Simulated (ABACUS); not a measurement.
# SiC (Moissanite 3C) (P1) in ABACUS: convergence with basis

Aim: find how far basis must go before the results for SiC (Moissanite 3C) settle, at PBE. This setting moves, with any that are tied to it; all else stays.

All numbers are computed with ABACUS 3.10.1; they aren't measurements. Logs are shortened: lines on timing, memory, paths and dates and some standing lists are left out, and cuts for length are marked.

## Step 1: The cell of the first run

The typed cell holds 2 atoms: a = 3.082 Å, b = 3.082 Å, c = 3.082 Å, α = 60.00°, β = 60.00°, γ = 60.00°.

The cell isn't the ideal one: atoms moved at random.

## Step 2: With basis SZ

INPUT

```
INPUT_PARAMETERS
suffix              SiC
calculation         scf
basis_type          lcao
pseudo_dir          ./
orbital_dir         ./
symmetry            1
dft_functional      pbe
ecutwfc             100
pseudo_rcut         7
nspin               1
nbands              8
ks_solver           genelpa
smearing_method     mp
smearing_sigma      0.00734986
scf_thr             1e-07
scf_nmax            100
mixing_type         broyden
mixing_beta         0.7
cal_force           1
cal_stress          1
out_mul             1
```

STRU

```
ATOMIC_SPECIES
Si 28.0850 Si.upf
C 12.0110 C.upf

NUMERICAL_ORBITAL
Si_confined-atom_7au_1s1p.orb
C_confined-atom_6au_1s1p.orb

LATTICE_CONSTANT
1.8897261246

LATTICE_VECTORS
0.0000000000 2.1790000000 2.1790000000
2.1790000000 0.0000000000 2.1790000000
2.1790000000 2.1790000000 0.0000000000

ATOMIC_POSITIONS
Direct

Si
0.0
1
0.0283340000 -0.0231180000 0.0336110000 1 1 1

C
0.0
1
0.7004910000 0.8022890000 0.7520680000 1 1 1
```

KPT

```
K_POINTS
0
Gamma
7 7 7 0 0 0
```

Potentials or basis: unnamed-code NC PBE, SZ LCAO (the cutoffs set its grid).

The run is started by

```sh
$ OMP_NUM_THREADS=1 mpirun -np 4 abacus > log
```

It took 7.3 s on 4 MPI ranks of AMD EPYC, shared host; peak memory 0.32 GiB.

Results:

| Item | Value |
| --- | --- |
| Free energy | -276.5035 eV |
| Pressure | 34.2 GPa |
| Largest force | 6.937 eV/Å |
| Band gap on the k mesh | 2.11 eV, indirect (least direct gap 5.25 eV) |
| Mulliken charges | Si +0.94; C -0.94 e |

## Step 3: With basis DZP

INPUT is that of step 2.

Edit STRU of step 2 so:

```diff
@@ -5,4 +5,4 @@
 NUMERICAL_ORBITAL
-Si_confined-atom_7au_1s1p.orb
-C_confined-atom_6au_1s1p.orb
+Si_confined-atom_7au_2s2p1d.orb
+C_confined-atom_6au_2s2p1d.orb
```

KPT is that of step 2.

Potentials or basis: unnamed-code NC PBE, DZP LCAO (the cutoffs set its grid).

The run is started by

```sh
$ OMP_NUM_THREADS=1 mpirun -np 4 abacus > log
```

It took 14 s on 4 MPI ranks of AMD EPYC, shared host; peak memory 0.36 GiB.

What came out:

```yaml
Free_energy: -278.5308 eV
Pressure: 15.4 GPa
Largest_force: 5.571 eV/Å
Band_gap_on_the_k_mesh: 0.43 eV, indirect (least direct gap 4.08 eV)
Mulliken_charges: Si +0.27; C -0.27 e
```

## Step 4: With basis TZDP

INPUT is that of step 3.

Edit STRU of step 3 so:

```diff
@@ -5,4 +5,4 @@
 NUMERICAL_ORBITAL
-Si_confined-atom_7au_2s2p1d.orb
-C_confined-atom_6au_2s2p1d.orb
+Si_confined-atom_7au_3s3p2d1f.orb
+C_confined-atom_6au_3s3p2d1f.orb
```

KPT is that of step 3.

Potentials or basis: unnamed-code NC PBE, TZDP LCAO (the cutoffs set its grid).

The run is started by

```sh
$ OMP_NUM_THREADS=1 mpirun -np 4 abacus > log
```

Run time: 34 s. Hardware: 4 MPI ranks of AMD EPYC, shared host; peak memory 0.52 GiB.

The run converged. Its results:

```yaml
Free_energy: -278.8527 eV
Pressure: 11.9 GPa
Largest_force: 5.326 eV/Å
Band_gap_on_the_k_mesh: 0.47 eV, indirect (least direct gap 4.09 eV)
Mulliken_charges: Si +0.32; C -0.32 e
```

## Step 5: With basis pw

INPUT

```
INPUT_PARAMETERS
suffix              SiC
calculation         scf
basis_type          pw
pseudo_dir          ./
symmetry            1
dft_functional      pbe
ecutwfc             100
pseudo_rcut         7
nspin               1
nbands              8
ks_solver           dav
smearing_method     mp
smearing_sigma      0.00734986
scf_thr             1e-08
scf_nmax            100
mixing_type         broyden
mixing_beta         0.7
cal_force           1
cal_stress          1
kpar                4
```

Edit STRU of step 4 so:

```diff
@@ -3,6 +3,2 @@
 C 12.0110 C.upf
-
-NUMERICAL_ORBITAL
-Si_confined-atom_7au_3s3p2d1f.orb
-C_confined-atom_6au_3s3p2d1f.orb
```

KPT is that of step 4.

Potentials or basis: unnamed-code NC PBE, plane waves.

The run is started by

```sh
$ OMP_NUM_THREADS=1 mpirun -np 4 abacus > log
```

running log:

```text
[... set-up lines left out ...]
 PW ALGORITHM --------------- ION=   1  ELEC=   1--------------------------------

 Density error is 0.486342992131
                          Error Threshold = 0.01
----------------------------------------------------------
     Energy           Rydberg                 eV
----------------------------------------------------------
 E_KohnSham     -20.3452679848       -276.8115719308
 E_Harris       -19.2144734163       -261.4263225308
 E_Fermi        0.6975866966         9.4911539227
----------------------------------------------------------

 PW ALGORITHM --------------- ION=   1  ELEC=   2--------------------------------

 Density error is 0.110276601123
                          Error Threshold = 0.00607928740163
----------------------------------------------------------
     Energy           Rydberg                 eV
----------------------------------------------------------
 E_KohnSham     -20.4774754069       -278.6103461889
 E_Harris       -21.1210280308       -287.3663288372
 E_Fermi        0.8029290987         10.9244108318
----------------------------------------------------------

 PW ALGORITHM --------------- ION=   1  ELEC=   3--------------------------------

 Density error is 0.00179655649236
                          Error Threshold = 0.00137845751404
----------------------------------------------------------
     Energy           Rydberg                 eV
----------------------------------------------------------
 E_KohnSham     -20.4993398382       -278.9078270377
 E_Harris       -20.4575607182       -278.3393929483
 E_Fermi        0.7672926467         10.4395520287
----------------------------------------------------------

 PW ALGORITHM --------------- ION=   1  ELEC=   4--------------------------------

 Density error is 7.38668144737e-05
                          Error Threshold = 2.24569561545e-05
----------------------------------------------------------
     Energy           Rydberg                 eV
----------------------------------------------------------
 E_KohnSham     -20.4997244460       -278.9130598958
 E_Harris       -20.4902700556       -278.7844263144
 E_Fermi        0.7713940844         10.4953549518
----------------------------------------------------------

 PW ALGORITHM --------------- ION=   1  ELEC=   5--------------------------------

 Density error is 1.69519635041e-06
                          Error Threshold = 9.23335180922e-07
----------------------------------------------------------
     Energy           Rydberg                 eV
----------------------------------------------------------
 E_KohnSham     -20.4997387351       -278.9132543086
 E_Harris       -20.4981872423       -278.8921451660
 E_Fermi        0.7726123867         10.5119308051
----------------------------------------------------------

 PW ALGORITHM --------------- ION=   1  ELEC=   6--------------------------------

 Density error is 3.26427367011e-07
                          Error Threshold = 2.11899543801e-08
----------------------------------------------------------
     Energy           Rydberg                 eV
----------------------------------------------------------
 E_KohnSham     -20.4997393211       -278.9132622823
 E_Harris       -20.5007049731       -278.9264006507
 E_Fermi        0.7729299062         10.5162508794
----------------------------------------------------------

 PW ALGORITHM --------------- ION=   1  ELEC=   7--------------------------------

 Density error is 5.13811198642e-09
                          Error Threshold = 4.08034208764e-09
----------------------------------------------------------
     Energy           Rydberg                 eV
----------------------------------------------------------
 E_KohnSham     -20.4997393945       -278.9132632804
 E_KS(sigma->0) -20.4997398122       -278.9132689634
 E_Harris       -20.4996475849       -278.9120141471
 E_band         2.0980973036         28.5460782868
 E_one_elec     5.5078275996         74.9378389556
 E_Hartree      2.3892405958         32.5072859958
 E_xc           -7.5785255535        -103.1111299661
 E_Ewald        -20.8182832895       -283.2472753149
 E_entropy(-TS) 0.0000012531         0.0000170492
 E_descf        0.0000000000         0.0000000000
 E_exx          0.0000000000         0.0000000000
 E_Fermi        0.7728066610         10.5145740417
----------------------------------------------------------

 charge density convergence is achieved
 final etot is -278.91326328 eV
 EFERMI = 10.514574042 eV

 STATE ENERGY(eV) AND OCCUPATIONS    NSPIN == 1
 1/43 kpoint (Cartesian) = 0.0000 0.0000 0.0000 (2397 pws)
       1       -5.96018     0.00583090
       2        8.18211     0.00583090
       3        9.58877     0.00583090
       4        10.4304     0.00583034
       5        15.3973   -1.11147e-88
       6        16.5829   -1.38136e-88
       7        16.7074   -1.40969e-88
       8        17.4623   -1.58152e-88

 2/43 kpoint (Cartesian) = -0.032780 0.032780 0.032780 (2343 pws)
       1       -5.55838      0.0116618
       2        6.74246      0.0116618
       3        9.20210      0.0116618
       4        10.1117      0.0116618
       5        15.7076   -2.36419e-88
       6        16.8682   -2.89260e-88
       7        17.1611   -3.02596e-88
       8        18.1036   -3.45502e-88

 3/43 kpoint (Cartesian) = -0.065561 0.065561 0.065561 (2358 pws)
       1       -4.38512      0.0116618
       2        3.78241      0.0116618
       3        8.62520      0.0116618
       4        9.58082      0.0116618
       5        15.1726   -2.12062e-88
       6        17.0301   -2.96630e-88
       7        18.1897   -3.49420e-88
       8        18.7579   -3.75290e-88

 4/43 kpoint (Cartesian) = -0.098341 0.098341 0.098341 (2355 pws)
       1       -2.66242      0.0116618
       2       0.942258      0.0116618
       3        8.27593      0.0116618
       4        9.25897      0.0116618
       5        14.7756   -1.93991e-88
       6        16.4030   -2.68080e-88
       7        17.8128   -3.32264e-88
       8        19.2603   -3.98163e-88

 5/43 kpoint (Cartesian) = 0.032780 -0.032780 0.032780 (2343 pws)
       1       -5.57274      0.0116618
       2        7.83168      0.0116618
       3        8.35360      0.0116618
       4        9.54522      0.0116618
       5        15.7303   -2.37455e-88
       6        16.7146   -2.82266e-88
       7        17.3306   -3.10308e-88
       8        17.9214   -3.37207e-88

 6/43 kpoint (Cartesian) = 0.0000 0.0000 0.065561 (2361 pws)
       1       -5.43393      0.0116618
       2        7.15414      0.0116618
       3        8.69569      0.0116618
       4        9.36425      0.0116618
       5        15.2719   -2.16585e-88
       6        16.2889   -2.62884e-88
       7        17.8607   -3.34442e-88
       8        18.6439   -3.70099e-88

[... levels at 37 further k points ...]

------------------------------------------------------------------------------------------
 TOTAL-FORCE (eV/Angstrom)
------------------------------------------------------------------------------------------
                       Si1         2.2092814448        -4.4357776602        -1.7475814936
                        C1        -2.2092814448         4.4357776602         1.7475814936
------------------------------------------------------------------------------------------

----------------------------------------------------------------
 TOTAL-STRESS (KBAR)
----------------------------------------------------------------
       135.5855117993       -70.5821246035      -173.3098109522
       -70.5821246035        48.3395045177        80.1565797954
      -173.3098109522        80.1565797954       158.5165829861
----------------------------------------------------------------
 TOTAL-PRESSURE: 114.147200 KBAR

 --------------------------------------------
 !FINAL_ETOT_IS -278.9132632803620027 eV
 --------------------------------------------
```

stdout:

```text
[... set-up lines left out ...]
 Self-consistent calculations for electrons
 ---------------------------------------------------------
 SPIN    KPOINTS         PROCESSORS  THREADS
 1       172             4           4
 ---------------------------------------------------------
[... 21 lines left out ...]
 TOTAL-STRESS (KBAR)
----------------------------------------------------------------
       135.5855117993       -70.5821246035      -173.3098109522
       -70.5821246035        48.3395045177        80.1565797954
      -173.3098109522        80.1565797954       158.5165829861
----------------------------------------------------------------
 TOTAL-PRESSURE: 114.147200 KBAR
```

It took 41 s on 4 MPI ranks of AMD EPYC, shared host; peak memory 0.36 GiB.

Results:

```
Free energy            : -278.9133 eV
Pressure               : 11.4 GPa
Largest force          : 5.255 eV/Å
Band gap on the k mesh : 0.46 eV, indirect (least direct gap 4.08 eV)
```

## Step 6: Summary

```csv
basis,"energy less the tightest run, at zero smearing (meV/atom)",pressure (GPa),largest force (eV/Å),gap on the mesh (eV),SCF cycles,CPU time (s)
SZ,1204.89,34.22,6.937,2.110,9,28
DZP,191.22,15.38,5.571,0.434,9,57
TZDP,30.29,11.87,5.326,0.468,9,140
pw,0.00,11.41,5.255,0.463,7,160
```

Against the tightest run, the gap on the mesh stays within 0.01 eV from TZDP on. Not settled before the last step: the energy (to 1 meV/atom), the pressure (to 0.1 GPa), the largest force (to 0.005 eV/Å). The tightest run that finished is the yardstick and may itself not be fully converged.

Caveats: an odd mesh through Γ misses points on the zone boundary, where band edges often lie.
